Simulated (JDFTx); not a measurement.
Here is a JDFTx 1.7.0 (patched build) calculation.

File SiC.in:

```
include SiC.lattice
coords-type Lattice
include SiC.ionpos

ion-species pseudo/Si.upf
ion-species pseudo/C.upf
elec-cutoff 41 328
elec-ex-corr lda-PW
kpoint-folding 10 10 10
elec-smearing Fermi 0.0018374661
elec-n-bands 9
electronic-SCF nIterations 100 energyDiffThreshold 1e-09
electronic-minimize nIterations 30 energyDiffThreshold 1e-7
converge-empty-states yes
forces-output-coords Cartesian

dump-name run.$VAR
dump End Ecomponents EigStats BandEigs Kpoints Forces Stress ElecDensity Dtot KEdensity
```

SiC.lattice

```
lattice \
    0.0000000000     4.1177132256     4.1177132256 \
    4.1177132256     0.0000000000     4.1177132256 \
    4.1177132256     4.1177132256     0.0000000000
```

The input SiC.ionpos:

```
ion Si     0.0000000000     0.0000000000     0.0000000000 1
ion C      0.7500000000     0.7500000000     0.7500000000 1
```

Potentials or basis: PseudoDojo-SR-LDA-0.4.1-standard with smoothed tails.

The run is started by

```console
$ jdftx -c 1 -i SiC.in -o SiC.out
```

**Question.** Estimate the pressure.

**Answer.** -4.9 GPa.

**Question.** What does it give for the band gap on the k mesh?

**Answer.** 1.33 eV, indirect (least direct gap 4.53 eV).

Caveat: the empty levels aren't tightly converged.

**What was measured.**

From “Insight into the structural, elastic and electronic properties of a new orthorhombic 6O-SiC polytype”, 2020, pmc:7200658, for a bulk crystal of SiC: band gap 2.4 eV (indirect).

Measured gap of SiC: 2.4 eV (indirect; quoted in “Insight into the structural, elastic and electronic properties of a new orthorhombic 6O-SiC polytype”, 2020, pmc:7200658). This calculation gives 1.33 eV (-1.07 eV). The value is that of LDA on a finite k mesh, which can miss the band edges, without temperature or zero-point motion. Semilocal functionals fall short of measured gaps as a rule.

Timing: the LDA single point behind this (2 atoms in its input) took 41 s (wall time) on one thread of Arm Neoverse V1. The host was shared, so the time is rough.
